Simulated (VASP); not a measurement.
Crystal: LaP2Ru2.

```
CELL_PARAMETERS angstrom
-2.01271 2.01271 5.47562
2.01271 -2.01271 5.47562
2.01271 2.01271 -5.47562
ATOMIC_POSITIONS crystal
La 0.00000 0.00000 0.00000
P 0.64509 0.64509 0.00000
P 0.35491 0.35491 0.00000
Ru 0.75000 0.25000 0.50000
Ru 0.25000 0.75000 0.50000
```

The cell is a database's computed one.

```yaml
Program: VASP 6.6.1
Task: relaxation of cell and atoms
Functional: AM05
Potentials_or_basis: VASP PAW PBE potentials, release 64 (La, P, Ru_pv)
Cutoff: 600 eV
k_mesh: 14 × 14 × 14
Occupations: methfessel-paxton, width 0.1 eV
Spin: no spin polarisation
```

At the start: pressure -4.2 GPa; volume 17.75 Å³/atom.

How do energy, volume and symmetry change on relaxing?

Over 7 steps the energy falls by 11.1 meV/atom and the volume is 16.98 Å³/atom (-4.3 %); space group I4/mmm (No. 139, to 0.05 Å).

Step by step:
```tsv
step	energy change (eV)	largest force (eV/Å)	pressure (GPa)	volume (Å³)
1	0.0000	0.0851	-4.20	88.73
2	0.0555	0.9783	8.27	82.88
3	-0.0306	0.3998	0.04	86.49
4	-0.0444	0.2031	0.00	85.96
5	-0.0526	0.1138	0.01	85.09
6	-0.0555	0.0206	-0.01	84.92
7	-0.0555	0.0093	-0.01	84.90
```

Final structure:
```
La P Ru
1.0
    -2.00365    2.00365    5.28679
     2.00365   -2.00365    5.28679
     2.00365    2.00365   -5.28679
La P Ru
1 2 2
Direct
  0.00000 0.00000 0.00000
  0.64069 0.64069 0.00000
  0.35931 0.35931 0.00000
  0.75000 0.25000 0.50000
  0.25000 0.75000 0.50000
```

Caveat: the PAW data sets were made with another functional, which shifts forces and pressure a little.

Timing: the AM05 cell relaxation behind this (5 atoms in its input) took 83 min of wall time on 2 MPI ranks of Intel Xeon Platinum 8488C (Sapphire Rapids). Command: `mpirun -np 2 vasp_std > vasp.out`. The host was shared with other jobs, which can slow a run.
